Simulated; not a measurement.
A 4-atom cell of CsICl₂ (R-3m) from a materials database, relaxed with r2SCAN, was run under altered settings. All numbers are computed, without spin polarisation but where a row says otherwise.

```
CELL_PARAMETERS angstrom
3.17595 1.83363 4.15278
-3.17595 1.83363 4.15278
0.00000 -3.66727 4.15278
ATOMIC_POSITIONS crystal
Cs 0.00000 0.00000 0.00000
I 0.50000 0.50000 0.50000
Cl 0.70549 0.70549 0.70549
Cl 0.29451 0.29451 0.29451
```

The base run's other keys:
```yaml
kpoints:
  mp_grid: { grid: [2, 2, 2] }
hamiltonian:
  xc: hse06
scf:
  occupations: { method: fixed }
  n_extra_bands: 5
```

It takes 12 iterations with 2845 plane waves at 420 eV and 4 k points, and leaves a mean stress of +0.29 GPa. The gap over this mesh is 3.519 eV. It ran on 4 threads of Arm Neoverse N1, with other jobs on the host.

Outcomes, with energy and stress as changes against the base:
```csv
setting,outcome,ΔF (meV/atom),Δ mean stress (GPa),gap on the mesh (eV),iterations,wall time
hamiltonian.xc: hf,converged,–,+1.9,10.387,24,18 s
"PBE hybrid, exx coeff 0.4, omega 0.2078 1/Å",converged,–,-0.4,4.238,16,14 s
"PBE hybrid, exx coeff 0.5, omega 0.3 1/Å",converged,–,-0.6,4.236,16,14 s
basis.xc_grid: 3,converged,0.0,0.0,3.519,12,13 s
```
A dash marks a value that wasn't obtained or can't be compared. Stress is positive in compression. The base took 12 s. The base's mesh is coarse for a hybrid, so its own values aren't converged.

- hamiltonian.xc: hf. The mean stress moves by +1.9 GPa and the gap on the mesh by +6.867 eV (to 10.387). It's another functional on the same cell, so totals aren't comparable.
- PBE hybrid, exx coeff 0.4, omega 0.2078 1/Å. That is 40 % exact exchange, screened with ω = 0.2078 1/Å, against HSE06's 25 % screened at 0.208 1/Å. The mean stress moves by -0.4 GPa and the gap on the mesh by +0.719 eV (to 4.238). Totals of different functionals aren't comparable. The program warns that on this mesh the truncation of the exchange isn't bounded, so part of the change can be an error of the mesh.
- PBE hybrid, exx coeff 0.5, omega 0.3 1/Å. That is 50 % exact exchange, screened with ω = 0.3 1/Å, against HSE06's 25 % screened at 0.208 1/Å. The mean stress moves by -0.6 GPa and the gap on the mesh by +0.717 eV (to 4.236). Totals of different functionals aren't comparable.

Within 1 meV an atom, 0.1 GPa and 0.005 eV of the base stay: basis.xc_grid: 3.

No spin-orbit coupling is included; it can move band edges with weight on the heavy atoms by tenths of an eV.

The stress of a hybrid is loosely converged in these runs.

The meshes of the hybrids are coarse, so their gaps aren't converged to the digits shown.
